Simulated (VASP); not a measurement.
A run of VASP 6.6.1 is set up as follows.

Contents of INCAR:

```
SYSTEM = YSb
ALGO = Normal
EDIFF = 1E-7
ENCUT = 520
GGA = PS
ISIF = 2
ISMEAR = -1
LASPH = .True.
LCHARG = .True.
LELF = .True.
LREAL = .False.
LVHAR = .True.
LWAVE = .False.
NBANDS = 15
NELM = 80
PREC = Accurate
SIGMA = 0.05
```

File KPOINTS:

```
k-points
0
Gamma
  8 8 8
  0 0 0
```

POSCAR

```
YSb
1.0
    0.0000000000      3.0950000000      3.0950000000
    3.0950000000      0.0000000000      3.0950000000
    3.0950000000      3.0950000000      0.0000000000
Sb Y
1 1
Direct
    0.0000000000      0.0000000000      0.0000000000
    0.5000000000      0.5000000000      0.5000000000
```

Potentials or basis: VASP PAW PBE potentials, release 64 (Sb, Y_sv).

Launch:

```sh
$ cat potpaw_PBE.64/Sb/POTCAR potpaw_PBE.64/Y_sv/POTCAR > POTCAR
$ mpirun -np 1 vasp_std > vasp.out
```

(1) Predict the pressure.

(2) Predict the band gap on the k mesh.

Results:

(1) -2.1 GPa.

(2) none (metal or under the smearing width).

Caveat: the PAW data sets were made with another functional, which shifts forces and pressure a little.

The PBEsol single point behind this (2 atoms in its input) took 19 s on one MPI rank of Intel Xeon Platinum 8559C (Emerald Rapids). The host was shared, so the time is rough.
